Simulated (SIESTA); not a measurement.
WO3 under changes of volume

One of the cells (13.832 Å³/atom); the others are scaled copies at fixed shape and fractional positions:

```
W O
1.0
     5.30310    0.00000    0.00000
     0.00000    5.30310    0.00000
     0.00000    0.00000    3.93480
W O
2 6
Direct
  0.00000 0.50000 0.06640
  0.50000 0.00000 0.93360
  0.00000 0.50000 0.50600
  0.50000 0.00000 0.49400
  0.25000 0.25000 0.00000
  0.75000 0.25000 0.00000
  0.75000 0.75000 0.00000
  0.25000 0.75000 0.00000
```

| Quantity | Value |
| --- | --- |
| Program | SIESTA 5.4.2 |
| Functional | LDA |
| Potentials or basis | PseudoDojo 0.4 standard (LDA files) |
| Basis | DZP (energy shift 0.003 Ry; two zetas on semicore shells) |
| Grid cutoff | 800 Ry |
| Energy shift | 0.003 Ry |
| k mesh | 4 × 4 × 5 |
| Occupations | fermi-dirac, width 0.05 eV |
| Spin | no spin polarisation |

```tsv
volume (Å³/atom)	energy over the lowest point (meV/atom)	pressure (GPa)	gap on the mesh (eV)	largest force (eV/Å)
13.002	?	?	?	?
13.279	40.80	16.5	0.28	2.781
13.556	17.65	10.5	0.26	2.163
13.832	4.37	5.0	0.25	1.579
14.109	0.00	0.2	0.23	1.043
14.386	3.64	-4.2	0.22	0.540
14.662	14.44	-8.2	0.21	0.214
```

Task: What does the run at 13.002 Å³/atom give?

Result: Energy over the lowest point 74.98 meV/atom; pressure 23.2 GPa; gap on the mesh 0.29 eV; largest force 3.438 eV/Å.

Worked out: A Birch-Murnaghan fit of order 3 (a polynomial in V^(-2/3)) to the other rows has its minimum at 14.12 Å³/atom with B0 = V·E''(V) = 236 GPa and B' = 4.3 at fixed shape and positions, which overstates the stiffness. It gives 74.99 meV/atom at 13.002 Å³/atom, against the run's 74.98, and -dE/dV = 23.2 GPa, against 23.2. A straight line through the other rows of the gap, of slope -0.707 eV per unit of ln V, extrapolates to 0.29 eV, against the run's 0.29.

Energies are extrapolated to zero smearing.

Caveats: short orbitals over semicore shells can move pressures by several GPa; spin-orbit coupling is left out, which moves the levels of the heavy elements; an odd mesh through Γ misses points on the zone boundary, where band edges often lie; the cell was measured hot, at 1200 K; the basis of atomic orbitals isn't converged, which shifts pressures, moduli and gaps; forces of over 1 eV/Å show positions far from the minimum, so gaps and moduli don't describe the material at rest (some runs).

Timing: 7 timed runs behind this (LDA single point; inputs of 8 atoms) took 68 to 74 s of wall time each (median 71 s), on one thread of Arm Neoverse V2. Launch command of the longest: `siesta < WO3.fdf > WO3.out 2>&1`. The hosts were shared, so the times are rough.
